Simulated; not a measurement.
Ca2MgN2: convergence with smearing width

Input of the first run (smearing width 0.3 eV); the others differ in this setting and in those tied to it:

File input.yaml:

```yaml
crystal:
  lattice:
    - [3.1055337007, -1.7987363718, 0.0]
    - [3.1055337007, 1.7987363718, 0.0]
    - [-0.0119057446, 0.0, 8.2309665291]
  atoms:
    - { symbol: Ca, position: [0.3337225, 0.3337225, 0.724437] }
    - { symbol: Ca, position: [0.6662775, 0.6662775, 0.275563] }
    - { symbol: Mg, position: [0.0, 0.0, 0.0] }
    - { symbol: "N", position: [0.332214, 0.332214, 0.158353] }
    - { symbol: "N", position: [0.667786, 0.667786, 0.841647] }
hamiltonian:
  xc: lda
  pseudopotentials: { kind: paw }
kpoints:
  mp_grid: { grid: [7, 7, 3] }
scf:
  occupations: { method: gaussian, width: 0.3 }
output:
  forces: true
  stress: true
  eigenvalues: true
```

Potentials or basis: built-in PAW.

Launch:

```sh
$ dft run input.yaml --threads 2 --pin off --max-ram 5632MiB --backend cpu --events-out ev --progress --plain --runs-dir out
```

The cell comes from a database or a generator and needn't be the stable form of this composition.

Hardware: 2 threads of Arm Neoverse V2, with other jobs on the host.

```tsv
smearing width	energy less the tightest run, at zero smearing (meV/atom)	largest force (eV/Å)	SCF cycles	CPU time (s)	peak memory (GiB)
0.3 eV	-1.41	0.520	8	4.5	0.36
0.2 eV	-1.80	0.531	7	4.3	0.36
0.15 eV	-1.46	0.532	7	4.3	0.36
0.1 eV	-0.94	0.532	7	4.4	0.36
0.05 eV	-0.40	0.532	9	5.1	0.36
0.025 eV	-0.15	0.531	8	4.7	0.36
0.01 eV	-0.03	0.531	9	4.9	0.36
0.005 eV	0.00	0.531	10	5	0.36
```

Against the tightest run, the energy stays within 1 meV/atom from 0.1 eV on; the largest force stays within 0.005 eV/Å from 0.2 eV on. Narrower smearing needs a denser k mesh, so at a fixed mesh the narrowest width isn't the most accurate. The tightest run that finished is the yardstick and may itself not be fully converged.

Caveat, for the tightest run too: the PAW data sets come from PBE, with cores solved anew for the run's functional, which leaves a small shift of forces and pressure.
